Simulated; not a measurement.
## ThAs under compression and expansion

Space group Fm-3m (No. 225). a = 5.972 Å, b = 5.972 Å, c = 5.972 Å, α = 90.00°, β = 90.00°, γ = 90.00°
| atom | site | symmetry | x | y | z |
| --- | --- | --- | --- | --- | --- |
| Th | 4a | m-3m | 0.0000 | 0.0000 | 0.0000 |
| As | 4b | m-3m | 0.5000 | 0.0000 | 0.0000 |

The runs use the primitive cell with vectors (0.000, 2.986, 2.986), (2.986, 0.000, 2.986), (2.986, 2.986, 0.000) Å, to which the k mesh refers.

The cell is COD entry 9008741, as deposited and not checked against the literature; nothing was relaxed.

Spin–orbit coupling is left out, though it moves levels of the heavy atoms by tenths of an eV or more.

All numbers are computed: DFT, PBE, all-electron LAPW, scalar-relativistic; DFT, PBE, PAW with the program's default frozen-core files, scalar-relativistic.

For LAPW: a Γ-centred 11×11×11 k mesh, Fermi–Dirac smearing of 0.08 eV, basis error target 1 meV/atom, no spin polarisation. PAW takes a cutoff of 420 eV at this cell. The runs share mesh, smearing and spin set-up. Plane-wave (PAW) pressures include the program's estimate of the Pulay term.

The cell above is scaled evenly, with fractional coordinates and shape held.

```tsv
V/V(cell)	V (Å³/atom)	P, LAPW (GPa)	P, PAW (GPa)
0.9405	25.040	?	?
0.9700	25.825	5.64	5.59
1.0000	26.624	2.10	2.05
1.0300	27.422	-0.92	-0.96
1.0600	28.221	-3.50	-3.54
```

Q: Fill in the row V/V(cell) = 0.9405.

A: P, LAPW (GPa) = 9.71, P, PAW (GPa) = 9.66.

Q: What do Birch–Murnaghan fits to the pressures give?

A: LAPW: V0 = 27.17 Å³/atom, B0 = 100 GPa, B0′ = 4.4; PAW: V0 = 27.15 Å³/atom, B0 = 100 GPa, B0′ = 4.4.

PAW's V0 lies -0.04 % from the all-electron value and its B0 0.1 %. Symmetry fixes shape and coordinates here, so this is the relaxed modulus.

Run times: 10 timed runs behind this (inputs of 2 atoms) took 2.9 to 18 s of wall time each (median 6.4 s), on one thread of AMD EPYC 9R45 (Zen 5), where recorded. Some hosts were shared with other jobs. The program was a development build.
